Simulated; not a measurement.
Input and command of a calculation (plane waves; scalar-relativistic PAW potentials unless the input names others):

```yaml
crystal:
  lattice:
    - [4.2051759564, 0.0, 0.0]
    - [0.0, 4.2051759564, 0.0]
    - [0.0, 0.0, 4.2051759564]
  atoms:
    - { symbol: Ba, position: [0.0, 0.0, 0.0] }
    - { symbol: Zr, position: [0.5, 0.5, 0.5] }
    - { symbol: O, position: [0.0, 0.5, 0.5] }
    - { symbol: O, position: [0.5, 0.0, 0.5] }
    - { symbol: O, position: [0.5, 0.5, 0.0] }
basis:
  ecutwfc: 500
kpoints:
  mp_grid: { grid: [6, 6, 6] }
hamiltonian:
  xc: r2scan
scf:
  occupations: { method: fermi_dirac, width: 0.3 }
  n_extra_bands: 0
  max_iter: 60
output:
  forces: true
  eigenvalues: true
  stress: true
```

```bash
dft run input.yaml --threads 2 --pin off --max-ram 5120MiB --backend cpu --events-out ev --progress --plain --runs-dir out
```

Question: What will the program do with this input?

Answer: The program refuses it, because of too few bands (scf.n_extra_bands: not typed → 0). Also changed, but not at fault: scf.occupations: {"method": "gaussian", "width": 0.02} → {"method": "fermi_dirac", "width": 0.3}. With the sound run's settings it is accepted.

Abridged log:
```
Error: inconsistent input (scf.n_extra_bands, scf.occupations.method): n_bands = 20 leaves no empty band above the 20 bands per channel that the deck's 40 electrons occupy, and the occupations search for the Fermi level (a smearing at a finite width, or tetrahedra): a level found among occupied bands alone can fill a metal as an insulator; raise scf.n_extra_bands until at least 21 bands are solved (omitted, it auto-derives to 27) (see scf.n_extra_bands in the input reference)
```